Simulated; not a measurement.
All-electron card of HfTc

```
Hf Tc
1.0
     3.24737    0.00000    0.00000
     0.00000    3.24737    0.00000
     0.00000    0.00000    3.24737
Hf Tc
1 1
Direct
  0.00000 0.00000 0.00000
  0.50000 0.50000 0.50000
```

Atoms are numbered in the order listed.

The cell is the one relaxed in the Materials Project (mp-11460), not relaxed further here; entries there can be hypothetical.

Spin polarisation is left out, and whether a magnetic state lies lower isn't shown here.

No spin–orbit coupling, which matters for the heavy atoms here.

These are results of DFT, LDA, all-electron LAPW, scalar-relativistic, not measurements.

The runs use a Γ-centred 11×11×11 k mesh, Fermi–Dirac smearing of 0.03 eV, basis error target 1 meV/atom, no spin polarisation.

```json
{
  "Density of states at the Fermi level (0.2 eV bin)": "1.82 states/eV per cell",
  "Volume per atom": "17.12 Å³"
}
```

Give the computed value. Pressure at this cell.

-8.73 GPa.

Give the computed value. Löwdin charges (with 0.14 e of the cell spilling out of the atomic basis, so their sizes and signs hang on that basis).

Hf1 0.07, Tc2 0.08 e.

Band gap: what does the calculation give?

none: with an odd electron count and no spin polarisation the bands can't all be full, a metal in this set-up (spin order or a larger cell could open a gap).

Timing: the run behind this (2 atoms in its input) took 56 s (wall time) on one thread (processor not recorded). Launch command: `dft run input.yaml --threads 1 --pin off --max-ram 2048MiB --backend cpu --events-out ev --progress --plain --runs-dir out`. The program was a development build.
